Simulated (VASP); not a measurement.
# Surface energy: LDIPOL without a direction

IDIPOL names the axis along which LDIPOL corrects.

Each of these inputs has this fault, where another one for the same material works. The last column compares the two results.

| Material | Functional | What happens |
|---|---|---|
| GaN, slab | PBE | surface energy, atoms not relaxed 8.109 in place of 2.221 J/m² |
| HgSe, slab | r2SCAN | surface energy, atoms not relaxed 0.391 in place of 0.482 J/m² |
| MgO, slab | PBEsol | surface energy, atoms not relaxed 4.386 in place of 2.515 J/m²; face levels off by up to 0.188 eV |
| CdTe, slab | PBE | surface energy, atoms not relaxed 0.254 in place of 0.416 J/m² |
| C, slab | RPBE | surface energy, atoms not relaxed 4.401 in place of 6.437 J/m² |
| As, slab | RPBE | little changes: surface energy, atoms not relaxed within 0.02 J/m²; face levels within 0.04 eV |
| NiO, slab | PBE | little changes: surface energy, atoms not relaxed within 0.02 J/m²; face levels within 0.04 eV |
| Rh, slab | PBE | little changes: surface energy, atoms not relaxed within 0.02 J/m²; face levels within 0.04 eV |

The input for GaN that works:

INCAR.step1:
```
PREC = Accurate ; ENCUT = 525
EDIFF = 1E-6 ; ISMEAR = 0
SIGMA = 0.05 ; LREAL = False
LASPH = True ; ALGO = Normal
NELM = 120 ; LWAVE = False
LCHARG = False ; GGA = PE
KPAR = 8
```

INCAR.step2, as INCAR.step1 but for:
```
+ LVHAR = True
+ LVACPOTAV = True
+ LDIPOL = True
+ IDIPOL = 3
+ DIPOL = 0.5 0.5 0.5
```

KPOINTS.step1:
```
Automatic mesh
0
Gamma
  6 4 33
  0 0 0
```

KPOINTS.step2:
```
Automatic mesh
0
Gamma
  6 4 1
  0 0 0
```

POSCAR.step1:
```
GaN
1.0
    3.2161153068      0.0000000000      0.0000000000
    0.0000000000      4.5482738851      0.0000000000
    1.6080576534      2.2741369425      1.6080576534
Ga N
1 1
Direct
    0.0000000000      0.0000000000      0.0000000000
    0.5000000000      0.2500000000      0.0000000000
```

POSCAR.step2:
```
GaN
1.0
    3.2161153068      0.0000000000      0.0000000000
    0.0000000000      4.5482738851      0.0000000000
    0.0000000000      0.0000000000     18.4322306155
Ga N
5 5
Direct
    0.2500000000      0.2500000000      0.3255167606
    0.7500000000      0.7500000000      0.4127583803
    0.2500000000      0.2500000000      0.5000000000
    0.7500000001      0.7500000000      0.5872416197
    0.2500000001      0.2500000000      0.6744832394
    0.7500000000      0.5000000000      0.3255167606
    0.2500000000      0.0000000000      0.4127583803
    0.7500000000      0.5000000000      0.5000000000
    0.2500000001      0.0000000000      0.5872416197
    0.7500000001      0.5000000000      0.6744832394
```

Commands (each step's output is kept before the next begins):
```
cat potpaw_PBE.64/Ga_d/POTCAR potpaw_PBE.64/N/POTCAR > POTCAR
cp INCAR.step1 INCAR
cp KPOINTS.step1 KPOINTS
cp POSCAR.step1 POSCAR
mpirun -np 8 vasp_std > vasp.out
rm WAVECAR CHG
cp INCAR.step2 INCAR
cp KPOINTS.step2 KPOINTS
cp POSCAR.step2 POSCAR
mpirun -np 8 vasp_std > vasp.out
```

Changes against the working input:
```
(step 2)
- IDIPOL = 3
```

The working inputs serve as the yardstick here. Their own meshes and cutoffs needn't be converged.

Run times: 24 timed runs behind this took 27 s to 2.3 h of wall time each (median 3.1 min), on 4 to 8 MPI ranks of various AMD EPYC and Intel Xeon processors. For example: PBEsol relaxation (18 atoms), 16 min on 8 MPI ranks; RPBE relaxation (2 runs, 11 to 18 atoms), 25 to 56 min each on 4 MPI ranks; PBE relaxation (4 runs, 8 to 18 atoms), 20 min to 2.1 h each on 8 MPI ranks; r2SCAN relaxation (20 atoms), 2.3 h on 4 MPI ranks. Each time covers all that its run computed. The hosts were shared with other jobs.
